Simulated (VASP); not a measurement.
The system is Mg3Sb2.

```
Sb Mg
1.0
     4.58200    0.00000    0.00000
    -2.29100    3.96813    0.00000
     0.00000    0.00000    7.24400
Sb Mg
2 3
Direct
  0.66667 0.33333 0.76500
  0.33333 0.66667 0.23500
  0.00000 0.00000 0.00000
  0.66667 0.33333 0.37000
  0.33333 0.66667 0.63000
```

* Program: VASP 6.6.1
* Task: relaxation of cell and atoms
* Functional: optB86b-vdW
* Potentials or basis: VASP PAW PBE potentials, release 64 (Sb, Mg)
* Cutoff: 600 eV
* k mesh: 7 × 7 × 4
* Occupations: fermi-dirac, width 0.05 eV
* Spin: no spin polarisation

At the start: pressure 0.2 GPa; volume 26.34 Å³/atom.

**Question.** How do energy, volume and symmetry change on relaxing?

**Answer.** Over 7 steps the energy falls by 7.3 meV/atom and the volume is 26.18 Å³/atom (-0.6 %); space group P-3m1 (No. 164, to 0.05 Å).

Step by step:
```tsv
step	energy change (eV)	largest force (eV/Å)	pressure (GPa)	volume (Å³)
1	0.0000	0.4826	0.20	131.71
2	-0.0209	0.2859	-0.18	132.33
3	-0.0279	0.1012	-0.54	132.99
4	-0.0346	0.0510	-0.01	131.14
5	-0.0350	0.0341	0.17	130.56
6	-0.0364	0.0114	0.03	130.83
7	-0.0365	0.0056	-0.01	130.90
```

Final structure:
```cif
data_structure
_symmetry_space_group_name_H-M 'P 1'
_symmetry_Int_Tables_number 1
_cell_length_a 4.5715
_cell_length_b 4.5715
_cell_length_c 7.2326
_cell_angle_alpha 90.000
_cell_angle_beta 90.000
_cell_angle_gamma 120.000
_cell_volume 130.90
loop_
_atom_site_label
_atom_site_type_symbol
_atom_site_fract_x
_atom_site_fract_y
_atom_site_fract_z
_atom_site_occupancy
Sb1 Sb 0.66667 0.33333 0.77515 1
Sb2 Sb 0.33333 0.66667 0.22485 1
Mg1 Mg 0.00000 0.00000 0.00000 1
Mg2 Mg 0.66667 0.33333 0.36790 1
Mg3 Mg 0.33333 0.66667 0.63211 1
```

Caveat: the PAW data sets were made with another functional, which shifts forces and pressure a little.

The optB86b-vdW cell relaxation behind this (5 atoms in its input) took 14 min of wall time on one MPI rank of Intel Xeon Platinum 8375C (Ice Lake). The command was `mpirun -np 1 vasp_std > vasp.out`. The host was shared with other jobs.
